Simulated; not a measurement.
A sound run on TaCo3 (Pm-3m), total moment held at 0 μB (DFT, LDA, PAW with the program's default frozen-core files, scalar-relativistic):

```yaml
crystal:
  lattice:
    - [3.67, 0.0, 0.0]
    - [0.0, 3.67, 0.0]
    - [0.0, 0.0, 3.67]
  atoms:
    - { symbol: Ta, position: [0.0, 0.0, 0.0] }
    - { symbol: Co, position: [0.0, 0.5, 0.5] }
    - { symbol: Co, position: [0.5, 0.0, 0.5] }
    - { symbol: Co, position: [0.5, 0.5, 0.0] }
magnetization:
  spin_polarized: true
  initial_magnetization: 0.0
  spin_locking: { lock_magnetization: hard }
kpoints:
  mp_grid: { grid: [9, 9, 9] }
scf:
  occupations: { method: fermi_dirac, width: 0.08 }
  lower_state_search: "off"
hamiltonian:
  xc: lda
  pseudopotentials: { kind: paw }
output:
  forces: true
  stress: true
  eigenvalues: true
```

It converged in 10 iterations. The moment is held at zero, and no site carries one. Pressure -22.31 GPa.

The input is then changed, output keys apart:

```diff
+  mixing: { preconditioner: kerker }
+basis:
+  ecutwfc: "250 eV"
```

Question: What does the program do with it?

Answer: The run converged. Free energy -24859.2925 eV against -24871.9432 eV, cell moment 0.00 μB, pressure -4.10 GPa. These settings were drawn wide on purpose, so the numbers show their effect and aren't offered as converged values.
```
Warning: basis.ecutwfc = 250 eV is below the records' recommended 420 eV, and the density's cutoff is lower with it unless basis.ecutrho_ratio is high enough to keep the records' density cutoff: compare with a run at a higher cutoff
Warning: output.stress: scf.convergence.dr2_threshold = 1e-7 eV (the SCF's general default) is looser than the 4e-10 eV advised for a printed stress (1e-10 eV for each atom of the cell: 4). What an SCF threshold leaves in a stress goes as its square root, and in the free energy as the threshold itself, and one threshold admits the most on a small cell: of the crystals measured, under no hybrid fun …
Engine: dft
Pseudopotentials: kind: paw
Pseudopotential: Ta, paw, valence charge 13, recommended cutoff 420 eV (normal), Ta.paw
Pseudopotential: Co, paw, valence charge 17, recommended cutoff 420 eV (normal), Co.paw
Functional definition: SPW92
  exchange = slater_x
  correlation = pw_c
Crystal: 4 atoms, lattice volume = 49.431 Å³
Basis set: ecut = 250 eV, 461 PW (Γ)
Bands: 39, of which v1, the nominal top of the filled ones, is band 32 counted from 1 (31 counted from 0)
Symmetry: 48 space group operations
Space group: Pm-3m (ITA 221), of the structure as read, at distance tolerance 3.7e-5 Å
[...]
  atom   2  Co     0.00000000     0.00000000     0.00000000
  atom   3  Co     0.00000000    -0.00000000     0.00000000
  atom   4  Co    -0.00000000     0.00000000     0.00000000
  max |Σ_I F_I| component: 1.76e-28 eV/Å
--- Stress (GPa, compression-positive) ---
       -4.103906       0.000000       0.000000
       -0.000000      -4.103906       0.000000
        0.000000       0.000000      -4.103906
  P = ⅓ Tr σ = -4.1039 GPa (-41.039 kbar)
--- Band table (eV; the first three rows and the last of 70) ---
  k-point 0 ↑: bands = ["-75.9394", "-75.9394", "-75.8846", "-49.5031", "-39.8639", "-39.8639", "-39.8639", "-39.8299", "-39.8299", "-39.8299", "-39.7007", "-39.7007", "-39.7007", "-15.9554", "-15.9554", "-15.9554", "9.9944", "13.5211", "13.5211", "14.5898", "14.5898", "14.5898", "14.7284", "16.9196", "16.9196", "16.9196", "18.0424", "18.0424", "18.4252", "18.6923", "18.6923", "18.6923", "20.7178" …
  k-point 1 ↑: bands = ["-75.8706", "-75.8654", "-75.8559", "-49.5030", "-39.8449", "-39.8449", "-39.8369", "-39.8003", "-39.8003", "-39.7966", "-39.6897", "-39.6897", "-39.6887", "-15.9618", "-15.9527", "-15.9527", "10.1692", "13.6366", "13.6369", "14.7404", "14.7626", "14.7626", "14.7988", "16.8715", "16.9895", "16.9895", "17.9929", "18.0570", "18.3763", "18.5624", "18.5624", "18.7730", "20.1846 …
  k-point 2 ↑: bands = ["-75.8774", "-75.8308", "-75.8084", "-49.5029", "-39.8342", "-39.8342", "-39.8173", "-39.7993", "-39.7993", "-39.7354", "-39.6980", "-39.6980", "-39.6963", "-15.9841", "-15.9539", "-15.9539", "10.6667", "13.8611", "13.9674", "14.9058", "14.9889", "15.0515", "15.0515", "16.6614", "17.0581", "17.0581", "17.8119", "18.0497", "18.0497", "18.1026", "18.3039", "18.7714", "19.1090 …
  k-point 34 ↓: bands = ["-75.8539", "-75.8304", "-75.8304", "-49.4986", "-39.8627", "-39.8532", "-39.8532", "-39.8464", "-39.7383", "-39.7383", "-39.7088", "-39.6648", "-39.6648", "-16.0054", "-16.0018", "-16.0018", "13.7459", "13.8228", "13.8228", "14.4508", "16.6481", "16.6481", "16.7019", "16.9435", "16.9904", "16.9904", "17.0358", "17.0358", "18.0619", "18.1732", "18.1732", "18.5641", "18.927 …
```

Run times: of two timed runs behind this (inputs of 4 atoms), the shorter took 1.2 s of wall time and the longer 2.3 s, on 2 threads of Arm Neoverse V2. Launch command: `dft run input.yaml --threads 2 --pin off --max-ram 6144MiB --backend cpu --events-out ev --progress --plain --runs-dir out`. The hosts were shared, so the times are rough. The program was a development build.
